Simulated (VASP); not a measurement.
# BaO (P6_3/mmc) in VASP: a series of runs

Aim: see how the results for BaO move with the level of theory and the settings. Levels: PBEsol, r2SCAN. Tasks: band structure.

Everything below comes from runs of VASP 6.6.1. Logs are shortened: lines on timing, memory, paths and dates and some standing lists are left out, and cuts for length are marked.

### 1 Starting point

Symmetry: P6_3/mmc, No. 194, hexagonal system. The conventional cell has a = 3.783 Å, b = 3.783 Å, c = 6.583 Å, α = 90.00°, β = 90.00°, γ = 120.00°. Around Ba (site symmetry -6m2) lie 6 O at 2.73 Å. Around O (site symmetry -3m) lie 6 Ba at 2.73 Å.

The cell comes from a database or a generator and needn't be the stable form of this composition.

### 2 Band structure, PBEsol

Input file POSCAR:

```
BaO
1.0
    3.7825600000      0.0000000000      0.0000000000
   -1.8912800000      3.2757900000      0.0000000000
    0.0000000000      0.0000000000      6.5830600000
Ba O
2 2
Direct
    0.3333300000      0.6666700000      0.2500000000
    0.6666700000      0.3333300000      0.7500000000
    0.0000000000      0.0000000000      0.5000000000
    0.0000000000      0.0000000000      0.0000000000
```

Input file INCAR.step1:

```
SYSTEM = BaO
PREC = Accurate ; ENCUT = 520
EDIFF = 1E-7 ; ISMEAR = 0
SIGMA = 0.02 ; LREAL = .False.
LASPH = .True. ; NELM = 60
ALGO = Normal ; ISIF = 2
LWAVE = .False. ; LCHARG = .True.
GGA = PS ; NBANDS = 24
```

Input file KPOINTS.step1:

```
Automatic mesh
0
Gamma
  9 9 4
  0 0 0
```

Input file INCAR.step2:

```
SYSTEM = BaO
PREC = Accurate ; ENCUT = 520
EDIFF = 1E-7 ; ISMEAR = 0
SIGMA = 0.05 ; LREAL = .False.
LASPH = .True. ; NELM = 60
ALGO = Normal ; ISIF = 2
LWAVE = .False. ; LCHARG = .False.
GGA = PS ; NBANDS = 24
ICHARG = 11
```

Input file KPOINTS.step2:

```
path GMKGALHA,LM,KH
10
line-mode
reciprocal
 0.0000000000  0.0000000000  0.0000000000  G
 0.5000000000  0.0000000000  0.0000000000  M

 0.5000000000  0.0000000000  0.0000000000  M
 0.3333333333  0.3333333333  0.0000000000  K

 0.3333333333  0.3333333333  0.0000000000  K
 0.0000000000  0.0000000000  0.0000000000  G

 0.0000000000  0.0000000000  0.0000000000  G
 0.0000000000  0.0000000000  0.5000000000  A

 0.0000000000  0.0000000000  0.5000000000  A
 0.5000000000  0.0000000000  0.5000000000  L

 0.5000000000  0.0000000000  0.5000000000  L
 0.3333333333  0.3333333333  0.5000000000  H

 0.3333333333  0.3333333333  0.5000000000  H
 0.0000000000  0.0000000000  0.5000000000  A

 0.5000000000  0.0000000000  0.5000000000  L
 0.5000000000  0.0000000000  0.0000000000  M

 0.3333333333  0.3333333333  0.0000000000  K
 0.3333333333  0.3333333333  0.5000000000  H
```

Potentials or basis: VASP PAW PBE potentials, release 64 (Ba_sv, O).

The run is started by

```sh
cat potpaw_PBE.64/Ba_sv/POTCAR potpaw_PBE.64/O/POTCAR > POTCAR
cp INCAR.step1 INCAR
cp KPOINTS.step1 KPOINTS
mpirun -np 1 vasp_std > vasp.out
cp INCAR.step2 INCAR
cp KPOINTS.step2 KPOINTS
mpirun -np 1 vasp_std > vasp.out
```

OUTCAR:

```text
SYSTEM = BaO
   PREC = Accurate
   ENCUT = 520
   EDIFF = 1E-7
   ISMEAR = 0
   LREAL = .False.
   LASPH = .True.
   NELM = 60
   ISIF = 2
   GGA = PS
   ICHARG = 11

 ion  position               nearest neighbor table
   1  0.333  0.667  0.250-   3 2.73   4 2.73   3 2.73   4 2.73   3 2.73   4 2.73   2 3.95   2 3.95
                             2 3.95   2 3.95   2 3.95   2 3.95
   2  0.667  0.333  0.750-   3 2.73   4 2.73   3 2.73   4 2.73   3 2.73   4 2.73   1 3.95   1 3.95
                             1 3.95   1 3.95   1 3.95   1 3.95
   3  0.000  0.000  0.500-   1 2.73   2 2.73   1 2.73   2 2.73   2 2.73   1 2.73
   4  0.000  0.000  0.000-   1 2.73   2 2.73   1 2.73   2 2.73   2 2.73   1 2.73

  LATTYP: Found a hexagonal cell.
 ALAT       =     3.7825600000
 C/A-ratio  =     1.7403716002

  Lattice vectors:

 A1 = (   3.7825600000,   0.0000000000,   0.0000000000)
 A2 = (  -1.8912800000,   3.2757900000,   0.0000000000)
 A3 = (   0.0000000000,   0.0000000000,   6.5830600000)

Analysis of symmetry for initial positions (statically):
=====================================================================
 Subroutine PRICEL returns:
 Original cell was already a primitive cell.

 Routine SETGRP: Setting up the symmetry group for a
 hexagonal supercell.

 Subroutine GETGRP returns: Found  8 space group operations
 (whereof  4 operations were pure point group operations)
 out of a pool of 24 trial point group operations.

The static configuration has the point symmetry C_2h.
 The point group associated with its full space group is D_2h.

Analysis of symmetry for dynamics (positions and initial velocities):
=====================================================================
 Subroutine PRICEL returns:
 Original cell was already a primitive cell.

 Routine SETGRP: Setting up the symmetry group for a
 hexagonal supercell.

 Subroutine GETGRP returns: Found  8 space group operations
 (whereof  4 operations were pure point group operations)
 out of a pool of 24 trial point group operations.

The dynamic configuration has the point symmetry C_2h.
 The point group associated with its full space group is D_2h.

 Subroutine INISYM returns: Found  8 space group operations
 (whereof  4 operations are pure point group operations),
 and found     1 'primitive' translations

----------------------------------------------------------------------------------------

                                     Primitive cell

  volume of cell :      81.5699

  direct lattice vectors                    reciprocal lattice vectors
[... 86 lines left out ...]
   EDIFFG = 0.1E-05   stopping-criterion for IOM
   NSW    =      0    number of steps for IOM
   IBRION =     -1    ionic relax: 0-MD 1-quasi-New 2-CG
   NFREE  =      0    steps in history (QN), initial steepest desc. (CG)
   ISIF   =      2    stress and relaxation
   ISYM   =      2    0-nonsym 1-usesym 2-fastsym
   POTIM  = 0.5000    time-step for ionic-motion
   TEBEG  =    0.0;   TEEND  =   0.0 temperature during run
   PSTRESS=    0.0 pullay stress
   NELECT =      32.0000    total number of electrons
   NUPDOWN=      -1.0000    fix difference up-down
   EMIN   =  10.00;   EMAX   =-10.00  energy-range for DOS
   EFERMI =   0.00;   METHOD = LEGACY
   ISMEAR =     0;   SIGMA  =   0.05  broadening in eV -4-tet -1-fermi 0-gaus
   EFERMI_NEDOS =   21; number of points for ismear=-14 and -15
   IALGO  =     38    algorithm
   IMIX   =      4    mixing-type and parameters
     AMIX     =   0.40;   BMIX     =  1.00
     AMIX_MAG =   1.60;   BMIX_MAG =  1.00
  volume/ion in A,a.u.               =      20.39       137.62
  Fermi-wavevector in a.u.,A,eV,Ry     =   1.198436  2.264716 19.541359  1.436249
  Thomas-Fermi vector in A             =   2.334325
   LORBIT       =      0    0 simple, 1 ext, 2 COOP (PROOUT), +10 PAW based schemes
   GGA     = PS    functional components
   LHFCALC =     F    Hartree Fock is set to
   AEXX    =    0.0000 exact exchange contribution
   IVDW    =     0    specifies the selected vdW correction
   LEPSILON=     F    determine dielectric tensor
   LRPA    =     F    only Hartree local field effects (RPA)
 non-spin polarized calculation
 Gauss-broadening in eV      SIGMA  =   0.05
  energy-cutoff  :      520.00
  volume of cell :       81.57
 maximum number of plane-waves:      2220

 number of electron      32.0000007 magnetization

 Free energy of the ion-electron system (eV)
  ---------------------------------------------------
  ext. energy  EPLUGINS =         0.00000000
  ---------------------------------------------------
  free energy    TOTEN  =       -24.57325874 eV

  energy without entropy =      -24.57325874  energy(sigma->0) =      -24.57325874

 E-fermi :   2.3305     XC(G=0): -10.0533

 val. band max:        2.0110515180   @ k =   0.0000   0.0000   0.0000
 cond. band min:       4.3060954104   @ k =   0.5000   0.0000   0.0000
 fundamental gap:      2.2950438924
 Fermi energy:         2.3304565209

 k-point     1 :       0.0000    0.0000    0.0000
  band No.  band energies     occupation
      1     -23.9217      2.00000
      2     -23.6673      2.00000
      3     -13.8731      2.00000
      4     -13.0503      2.00000
      5      -8.3840      2.00000
      6      -8.3554      2.00000
[... 637 lines left out ...]
     23       9.5602      0.00000
     24      10.0527      0.00000

 [... further k-points ...]

------------------------ aborting loop because EDIFF is reached ----------------------------------------

  FORCE on cell =-STRESS in cart. coord.  units (eV):
  Direction    XX          YY          ZZ          XY          YZ          ZX
  --------------------------------------------------------------------------------------
  -------------------------------------------------------------------------------------
  Total        3.3387162     -1.1088664     -0.2864303     -3.8517177      0.0000000      0.0000000
  in kB       65.5783363    -21.7801115     -5.6260019    -75.6545997      0.0000000      0.0000000
  external PRESSURE =      12.7240743 kB  Pullay stress =       0.0000000 kB

 VOLUME and BASIS-vectors are now :
 -----------------------------------------------------------------------------
  energy-cutoff  :      520.00
  volume of cell :       81.57
      direct lattice vectors                 reciprocal lattice vectors
     3.782560000  0.000000000  0.000000000     0.264371219  0.152634937  0.000000000
    -1.891280000  3.275790000  0.000000000     0.000000000  0.305269874  0.000000000
     0.000000000  0.000000000  6.583060000     0.000000000  0.000000000  0.151905041

 POSITION                                       TOTAL-FORCE (eV/Angst)
 -----------------------------------------------------------------------------------
     -0.00002      2.18387      1.64576        -0.573367      0.331033      0.000000
      1.89130      1.09192      4.93729         0.573367     -0.331033     -0.000000
      0.00000      0.00000      3.29153        -0.000000      0.000000     -0.000000
      0.00000      0.00000      0.00000        -0.000000      0.000000     -0.000000
 -----------------------------------------------------------------------------------
    total drift:                                0.000000      0.000000      0.000000

  FREE ENERGIE OF THE ION-ELECTRON SYSTEM (eV)
  ---------------------------------------------------
  free  energy   TOTEN  =       -24.5732587408 eV

  energy  without entropy=      -24.5732587408  energy(sigma->0) =      -24.57325874
```

OUTCAR.step1:

```text
SYSTEM = BaO
   PREC = Accurate
   ENCUT = 520
   EDIFF = 1E-7
   ISMEAR = 0
   LREAL = .False.
   LASPH = .True.
   NELM = 60
[... 881 lines left out ...]
      1.89130      1.09192      4.93729        -0.000069      0.000040      0.000000
      0.00000      0.00000      3.29153        -0.000000      0.000000      0.000000
      0.00000      0.00000      0.00000        -0.000000      0.000000      0.000000
 -----------------------------------------------------------------------------------
    total drift:                                0.000000      0.000000      0.000000

  FREE ENERGIE OF THE ION-ELECTRON SYSTEM (eV)
  ---------------------------------------------------
  free  energy   TOTEN  =       -24.7650666091 eV

  energy  without entropy=      -24.7650666091  energy(sigma->0) =      -24.76506661
```

Run time: 2.9 min. Hardware: 1 thread of Intel Xeon Platinum 8259CL at 2.50GHz (Skylake/Cascade Lake), shared host; peak memory 0.28 GiB.

What came out:

* Band gap on the k mesh: 2.34 eV, indirect (least direct gap 2.40 eV)
* Band gap along the path: 2.29 eV, indirect (least direct gap 2.35 eV)

Levels at the corners of the path, in eV from the valence-band top:
```
point  band 13  band 14  band 15  band 16  band 17  band 18  band 19  band 20
    Γ    -1.06    -0.92    -0.92     0.00     3.15     3.92     4.06     5.14
    M    -1.21    -0.70    -0.27    -0.05     2.29     4.84     5.02     7.09
    M    -1.21    -0.70    -0.27    -0.05     2.29     4.84     5.02     7.09
    K    -0.93    -0.85    -0.85    -0.75     4.07     4.07     6.07     6.82
    K    -0.93    -0.85    -0.85    -0.75     4.07     4.07     6.07     6.82
    Γ    -1.06    -0.92    -0.92     0.00     3.15     3.92     4.06     5.14
    Γ    -1.06    -0.92    -0.92     0.00     3.15     3.92     4.06     5.14
    A    -1.03    -1.03    -1.03    -1.03     4.06     4.06     5.58     5.58
    A    -1.03    -1.03    -1.03    -1.03     4.06     4.06     5.58     5.58
    L    -1.16    -1.16    -0.90    -0.90     3.71     3.71     5.47     5.47
    L    -1.16    -1.16    -0.90    -0.90     3.71     3.71     5.47     5.47
    H    -0.92    -0.92    -0.08    -0.08     4.61     4.61     5.50     5.50
    H    -0.92    -0.92    -0.08    -0.08     4.61     4.61     5.50     5.50
    A    -1.03    -1.03    -1.03    -1.03     4.06     4.06     5.58     5.58
    L    -1.16    -1.16    -0.90    -0.90     3.71     3.71     5.47     5.47
    M    -1.21    -0.70    -0.27    -0.05     2.29     4.84     5.02     7.09
    K    -0.93    -0.85    -0.85    -0.75     4.07     4.07     6.07     6.82
    H    -0.92    -0.92    -0.08    -0.08     4.61     4.61     5.50     5.50
```

Caveat: the log is that of the step along the path at fixed density, whose energy, stress, charges and moments have no meaning; the PAW data sets were made with another functional, which shifts forces and pressure a little; spin-orbit coupling is left out, which moves the levels of the heavy elements.

### 3 Band structure, r2SCAN

Input file INCAR:

```
SYSTEM = BaO
PREC = Accurate ; ENCUT = 520
EDIFF = 1E-7 ; ISMEAR = 0
SIGMA = 0.02 ; LREAL = .False.
LASPH = .True. ; NELM = 60
ALGO = Normal ; ISIF = 2
LWAVE = .False. ; LCHARG = .False.
METAGGA = R2SCAN ; LMIXTAU = .True.
NBANDS = 24
```

Input file KPOINTS:

```
Automatic mesh
0
Gamma
  9 9 4
  0 0 0
```

POSCAR is that of step 2.

Input file KPOINTS_OPT:

```
path GMKGALHA,LM,KH
10
line-mode
reciprocal
 0.0000000000  0.0000000000  0.0000000000  G
 0.5000000000  0.0000000000  0.0000000000  M

 0.5000000000  0.0000000000  0.0000000000  M
 0.3333333333  0.3333333333  0.0000000000  K

 0.3333333333  0.3333333333  0.0000000000  K
 0.0000000000  0.0000000000  0.0000000000  G

 0.0000000000  0.0000000000  0.0000000000  G
 0.0000000000  0.0000000000  0.5000000000  A

 0.0000000000  0.0000000000  0.5000000000  A
 0.5000000000  0.0000000000  0.5000000000  L

 0.5000000000  0.0000000000  0.5000000000  L
 0.3333333333  0.3333333333  0.5000000000  H

 0.3333333333  0.3333333333  0.5000000000  H
 0.0000000000  0.0000000000  0.5000000000  A

 0.5000000000  0.0000000000  0.5000000000  L
 0.5000000000  0.0000000000  0.0000000000  M

 0.3333333333  0.3333333333  0.0000000000  K
 0.3333333333  0.3333333333  0.5000000000  H
```

Potentials or basis: VASP PAW PBE potentials, release 64 (Ba_sv, O).

The run is started by

```sh
cat potpaw_PBE.64/Ba_sv/POTCAR potpaw_PBE.64/O/POTCAR > POTCAR
mpirun -np 1 vasp_std > vasp.out
```

Run time: 12 min. Hardware: 1 thread of Intel Xeon Platinum 8259CL at 2.50GHz (Skylake/Cascade Lake), shared host; peak memory 0.34 GiB.

Results (log left out):

```yaml
Free_energy: -75.5595 eV
Pressure: 2.4 GPa
Band_gap_on_the_k_mesh: 2.80 eV, indirect (least direct gap 2.87 eV)
Band_gap_along_the_path: 2.76 eV, indirect (least direct gap 2.81 eV)
```

Stress tensor (GPa, compression positive):
```
2.28 0.00 0.00
0.00 2.28 0.00
0.00 0.00 2.75
```

Levels at the corners of the path, in eV from the valence-band top:
| point | band 12 | band 13 | band 14 | band 15 | band 16 | band 17 | band 18 | band 19 | band 20 | band 21 |
| --- | --- | --- | --- | --- | --- | --- | --- | --- | --- | --- |
| Γ | -1.06 | -1.06 | -0.94 | -0.94 | 0.00 | 3.87 | 4.33 | 4.59 | 5.66 | 5.66 |
| M | -1.54 | -1.21 | -0.69 | -0.28 | -0.05 | 2.76 | 5.39 | 5.49 | 7.61 | 8.32 |
| M | -1.54 | -1.21 | -0.69 | -0.28 | -0.05 | 2.76 | 5.39 | 5.49 | 7.61 | 8.32 |
| K | -1.11 | -0.93 | -0.83 | -0.83 | -0.75 | 4.53 | 4.53 | 6.65 | 7.40 | 7.40 |
| K | -1.11 | -0.93 | -0.83 | -0.83 | -0.75 | 4.53 | 4.53 | 6.65 | 7.40 | 7.40 |
| Γ | -1.06 | -1.06 | -0.94 | -0.94 | 0.00 | 3.87 | 4.33 | 4.59 | 5.66 | 5.66 |
| Γ | -1.06 | -1.06 | -0.94 | -0.94 | 0.00 | 3.87 | 4.33 | 4.59 | 5.66 | 5.66 |
| A | -1.25 | -1.04 | -1.04 | -1.04 | -1.04 | 4.53 | 4.53 | 6.28 | 6.28 | 6.63 |
| A | -1.25 | -1.04 | -1.04 | -1.04 | -1.04 | 4.53 | 4.53 | 6.28 | 6.28 | 6.63 |
| L | -1.15 | -1.11 | -1.11 | -0.91 | -0.91 | 4.16 | 4.16 | 6.02 | 6.02 | 8.84 |
| L | -1.15 | -1.11 | -1.11 | -0.91 | -0.91 | 4.16 | 4.16 | 6.02 | 6.02 | 8.84 |
| H | -1.95 | -0.91 | -0.91 | -0.08 | -0.08 | 5.08 | 5.08 | 6.02 | 6.02 | 8.12 |
| H | -1.95 | -0.91 | -0.91 | -0.08 | -0.08 | 5.08 | 5.08 | 6.02 | 6.02 | 8.12 |
| A | -1.25 | -1.04 | -1.04 | -1.04 | -1.04 | 4.53 | 4.53 | 6.28 | 6.28 | 6.63 |
| L | -1.15 | -1.11 | -1.11 | -0.91 | -0.91 | 4.16 | 4.16 | 6.02 | 6.02 | 8.84 |
| M | -1.54 | -1.21 | -0.69 | -0.28 | -0.05 | 2.76 | 5.39 | 5.49 | 7.61 | 8.32 |
| K | -1.11 | -0.93 | -0.83 | -0.83 | -0.75 | 4.53 | 4.53 | 6.65 | 7.40 | 7.40 |
| H | -1.95 | -0.91 | -0.91 | -0.08 | -0.08 | 5.08 | 5.08 | 6.02 | 6.02 | 8.12 |

Caveat: the PAW data sets were made with another functional, which shifts forces and pressure a little; spin-orbit coupling is left out, which moves the levels of the heavy elements. r2SCAN opens gaps a little over a GGA but as a rule still falls short of measured ones.
